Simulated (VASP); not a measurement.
The system is Ti3AlC.

```
CELL_PARAMETERS angstrom
4.16994 0.00000 0.00000
0.00000 4.16994 0.00000
0.00000 0.00000 4.16994
ATOMIC_POSITIONS crystal
Ti 0.00000 0.50000 0.50000
Ti 0.50000 0.00000 0.50000
Ti 0.50000 0.50000 0.00000
Al 0.00000 0.00000 0.00000
C 0.50000 0.50000 0.50000
```

The cell comes from a database or a generator and needn't be the stable form of this composition.

| Item | Value |
| --- | --- |
| Program | VASP 6.6.1 |
| Task | relaxation of cell and atoms |
| Functional | AM05 |
| Potentials or basis | VASP PAW PBE potentials, release 64 (Ti_sv, Al, C) |
| Cutoff | 600 eV |
| k mesh | 5 × 5 × 5 |
| Occupations | fermi-dirac, width 0.05 eV |
| Spin | no spin polarisation |

At the start: pressure -3.5 GPa; volume 14.50 Å³/atom.

Where does the relaxation end?

Over 3 steps the energy falls by 3.5 meV/atom and the volume is 14.18 Å³/atom (-2.2 %); space group Pm-3m (No. 221, to 0.05 Å).

The path:
| step | energy change (eV) | largest force (eV/Å) | pressure (GPa) | volume (Å³) |
| --- | --- | --- | --- | --- |
| 1 | 0.0000 | 0.0000 | -3.48 | 72.51 |
| 2 | 0.0024 | 0.0000 | 4.10 | 69.26 |
| 3 | -0.0177 | 0.0000 | -0.02 | 70.90 |

Final structure:
```yaml
crystal:
  lattice:
    - [4.13886, 0.00000, 0.00000]
    - [0.00000, 4.13886, 0.00000]
    - [0.00000, 0.00000, 4.13886]
  atoms:
    - { symbol: Ti, position: [0.00000, 0.50000, 0.50000] }
    - { symbol: Ti, position: [0.50000, 0.00000, 0.50000] }
    - { symbol: Ti, position: [0.50000, 0.50000, 0.00000] }
    - { symbol: Al, position: [0.00000, 0.00000, 0.00000] }
    - { symbol: C, position: [0.50000, 0.50000, 0.50000] }
```

Caveat: the PAW data sets were made with another functional, which shifts forces and pressure a little.

Time and hardware: the AM05 cell relaxation behind this (5 atoms in its input) needed 1.8 min on one MPI rank of Intel Xeon Platinum 8488C (Sapphire Rapids). Launch command: `mpirun -np 1 vasp_std > vasp.out`. The host was shared with other jobs.
